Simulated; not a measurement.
# CuS, one structure, two calculations

Cell: an entry of the Crystallography Open Database (COD).

```cif
data_CuS
_symmetry_space_group_name_H-M 'Cmcm'
_symmetry_Int_Tables_number 63
_cell_length_a 3.7630
_cell_length_b 6.5680
_cell_length_c 16.2250
_cell_angle_alpha 90.000
_cell_angle_beta 90.000
_cell_angle_gamma 90.000
loop_
_atom_site_label
_atom_site_type_symbol
_atom_site_symmetry_multiplicity
_atom_site_Wyckoff_symbol
_atom_site_fract_x
_atom_site_fract_y
_atom_site_fract_z
Cu1 Cu 4 c 0.5000 0.8623 0.2500
Cu3 Cu 8 f 0.5000 0.8372 0.6070
S7 S 4 c 0.5000 0.8068 0.7500
S9 S 8 f 0.5000 0.5008 0.5627
```

One atom of each set is listed; the run and its k-mesh use a cell of 12 atoms with edges of 3.78, 3.78, 16.23 Å.

First run. Level of theory: DFT, PBE, plane waves and PAW, scalar-relativistic, collinear spin, 420 eV cutoff, Γ-centred 9×9×2 k-points, Fermi–Dirac smearing 0.02 eV. Start moments as typed (μB): 1 on each Cu, none on the rest.

```json
{"site": "Cu1", "V_zz (10²¹ V/m²)": "4.47", "η": "0.03"}
{"site": "Cu3", "V_zz (10²¹ V/m²)": "-0.67", "η": "0.72"}
{"site": "S7", "V_zz (10²¹ V/m²)": "1.08", "η": "0.09"}
{"site": "S9", "V_zz (10²¹ V/m²)": "18.48", "η": "0.02"}
```

Second run. The same atoms and settings, except that the mesh is 14×14×3 and the Fermi–Dirac smearing is 0.05 eV.

Problem. Given the first result, estimate the second.

Solution. 

```json
{"site": "Cu1", "V_zz": "4.54", "η": "0.04", "change of V_zz": "+0.07"}
{"site": "Cu3", "V_zz": "-0.66", "η": "0.82", "change of V_zz": "+0.01"}
{"site": "S7", "V_zz": "1.09", "η": "0.20", "change of V_zz": "+0.01"}
{"site": "S9", "V_zz": "18.48", "η": "0.02", "change of V_zz": "0.00"}
```

The largest change of V_zz is on Cu1, from 4.47 to 4.54. In per cent, |V_zz| changes by +2 on Cu, 0 on S (all sites that start above 2).

At this cell the principal stresses reach 6 GPa in size with PBE, which can matter for small gradients. The largest force is 1.0 eV/Å, so the atoms aren't at the calculated equilibrium and relaxing them would move these values. The start moments die out, and the run ends without spin.

Time and hardware: of two timed runs behind this (inputs of 12 atoms), the shorter took 40 s of wall time and the longer 88 s, on 4 threads of Intel Xeon 6975P-C (Granite Rapids). Launch command: `dft run input.yaml --threads 4 --pin off --max-ram 8192MiB --backend cpu --events-out ev --progress --plain --runs-dir out`. The hosts were shared, so the times are rough. The program was a development build.
